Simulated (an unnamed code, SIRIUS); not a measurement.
This is a calculation of NaTiO2 for the unnamed code. Atoms were shifted at random by some hundredths of an Å from the given cell, which wasn't relaxed again for these runs. The cell comes from a database or a generator and needn't be the stable form of this composition.

File input.yaml:

```yaml
crystal:
  lattice:
    - [1.50659145, 0.8698309792, 5.3990454898]
    - [-1.50659145, 0.8698309792, 5.3990454898]
    - [0.0, -1.7396619584, 5.3990454898]
  atoms:
    - { symbol: Ti, position: [0.509763, 0.48211, 0.516636] }
    - { symbol: Na, position: [-0.014916, 0.015506, 0.001729] }
    - { symbol: O, position: [0.234205, 0.228978, 0.254419] }
    - { symbol: O, position: [0.780379, 0.749088, 0.765558] }
kpoints:
  mp_grid: { grid: [10, 10, 10] }
scf:
  occupations: { method: fermi_dirac, width: 0.05 }
hamiltonian:
  xc: pbesol
  pseudopotentials: { kind: all_electron, lapw: { basis_error: 0.001 } }
output:
  forces: true
  stress: true
  eigenvalues: true
  populations: true
```

Potentials or basis: all-electron LAPW, scalar-relativistic.

Launch:

```bash
$ dft run input.yaml --threads 2 --pin off --max-ram 8192MiB --backend cpu --events-out ev --progress --plain --runs-dir out
```

Problem. What does the same run look like in SIRIUS 7.12.0? Potentials or basis there: PseudoDojo 0.4.1 PBEsol standard (scalar relativistic), cutoff 1202 eV.

Solution. As run (cutoffs and basis follow the program's own potentials, and thresholds, step limits or extra output files can differ):

Contents of sirius.json:

```json
{
  "control": {
    "processing_unit": "cpu",
    "verbosity": 2,
    "num_bands_to_print": 25,
    "print_forces": true,
    "print_stress": true
  },
  "parameters": {
    "electronic_structure_method": "pseudopotential",
    "xc_functionals": ["XC_GGA_X_PBE_SOL", "XC_GGA_C_PBE_SOL"],
    "gk_cutoff": 9.4,
    "pw_cutoff": 18.8,
    "ngridk": [10, 10, 10],
    "shiftk": [0, 0, 0],
    "smearing": "fermi_dirac",
    "smearing_width": 0.0018374661,
    "num_bands": 25,
    "num_mag_dims": 0,
    "num_dft_iter": 100,
    "energy_tol": 1e-08,
    "density_tol": 1e-06
  },
  "iterative_solver": {
    "type": "davidson",
    "min_tolerance": 1e-10
  },
  "mixer": {
    "type": "anderson",
    "beta": 0.7,
    "max_history": 8
  },
  "settings": {
    "tol_ne": 1e-10,
    "pseudo_grid_cutoff": 6.5
  },
  "unit_cell": {
    "lattice_vectors": [
      [2.847045222203, 1.643742325403, 10.202717310118],
      [-2.847045222203, 1.643742325403, 10.202717310118],
      [0.0, -3.287484650806, 10.202717310118]
    ],
    "atom_coordinate_units": "lattice",
    "atom_types": ["Ti", "Na", "O"],
    "atom_files": {
      "O": "O.json",
      "Ti": "Ti.json",
      "Na": "Na.json"
    },
    "atoms": {
      "Ti": [
        [0.509763, 0.48211, 0.516636]
      ],
      "Na": [
        [-0.014916, 0.015506, 0.001729]
      ],
      "O": [
        [0.234205, 0.228978, 0.254419],
        [0.780379, 0.749088, 0.765558]
      ]
    }
  }
}
```

Potentials or basis: PseudoDojo 0.4.1 PBEsol standard (scalar relativistic).

Command:

```sh
$ upf_to_json O.upf
$ upf_to_json Ti.upf
$ upf_to_json Na.upf
$ OMP_NUM_THREADS=4 sirius.scf --input=sirius.json --output=out.json --task=0
```

Both were run:

|  | unnamed code | SIRIUS |
| --- | --- | --- |
| Pressure | -4.6 GPa | -4.9 GPa |
| Largest force | 0.469 eV/Å | 0.498 eV/Å |

Where the unnamed code's input types no cutoff or centring, it takes its own default and a Γ-centred mesh.

Pressure is positive in compression.

Wall time with 4 atoms in the input: PBEsol single point in the unnamed code, 5.6 min on 2 threads of Arm Neoverse V1. Time covers all that its run computed. The hosts were shared, and the unnamed code was a development build.
